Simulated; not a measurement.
Clean, relaxed (111) surface of TaN, space group Fm-3m (No. 225) (top face towards +c; atoms held fixed, by place in the list: 1, 2, 3):

```xyz
6
Lattice="3.1088 0.0000 0.0000 -1.5544 2.6923 0.0000 0.0000 0.0000 23.3458" Properties=species:S:1:pos:R:3 pbc="T T T"
Ta    0.0000    1.7949    8.5000
N     1.5544    0.8974    9.7692
Ta    0.0000    0.0000   11.0383
N     0.0000    1.7949   12.3160
Ta    1.5544    0.8974   13.7018
N     0.0000    0.0000   14.5950
```

Level of theory: DFT r2SCAN, scalar-relativistic, plane waves, PAW. Settings: cutoff 500 eV, Γ-centred mesh 9×9×1 on the computed 6-atom cell, Gaussian smearing of 0.10 eV; no spin polarisation. A dipole correction removes the field between periodic images along c.

C (atom) is adsorbed on the top face, one adsorbate per 8.4 Å², and relaxed from 2 starting sites (fractions of a and b). E_ads counts from the clean slab and the free adsorbate (spin-polarised where it has unpaired electrons); negative means bound. Heights count from the highest slab atom after relaxation. Δφ is the top face's. Δp counts per cell along +c. Bonded neighbours lie within 1.25 times the sum of covalent radii (1.35 for H) and, on that scale, within 12 % of the closest. With the adsorbate the cell is lengthened along c to keep the vacuum.

```json
{"start": "top (N) at (0.00, 0.00)", "ends at": "(0.00, 0.00), 1 bonded neighbour (N)", "E_ads (eV)": "-4.45", "height (Å)": "1.21", "shortest contact": "C–N 1.21 Å", "Δφ (eV)": "+1.19", "Δp (e·Å)": "-0.061"}
{"start": "hollow (Ta-Ta-Ta) at (0.33, 0.67)", "ends at": "(0.33, 0.67), 3 bonded neighbours (Ta), largest slab move 0.8 Å", "E_ads (eV)": "-1.01", "height (Å)": "-0.34", "shortest contact": "C–N 1.83 Å", "Δφ (eV)": "+0.73", "Δp (e·Å)": "-0.044"}
```

Among the sites tried, the lowest end comes from the top (N) at (0.00, 0.00) start; other sites may lie lower.

Each end is the local minimum or symmetric point that its start leads to. The slab is only 6.3 Å thick, so the energies aren't converged with thickness.

For at least one of the starts the bottom face's work function also shifts by over 0.1 eV: the slab is too thin to screen the adsorbate, so the work functions aren't converged with thickness.

The adsorbed runs have no spin polarisation, so weakly bound open-shell ends lie too high.

The reference crystal is the rock-salt form of TaN, which isn't its usual structure.

Wall-clock times, where recorded: r2SCAN cell relaxation (2 atoms), 24 s on one thread; r2SCAN relaxation (3 runs, 6 to 7 atoms), 61 s to 2.3 min each on 2 threads; r2SCAN single point, 10 min on 8 threads. They ran on Arm Neoverse V1 or Arm Neoverse V2 (where recorded). Launch command of the longest: `dft run input.yaml --threads 8 --pin off --max-ram 22528MiB --backend cpu --events-out ev --progress --plain --runs-dir out`. The times give a sense of scale, and aren't a controlled comparison. Some hosts were shared with other jobs. The program was a development build.
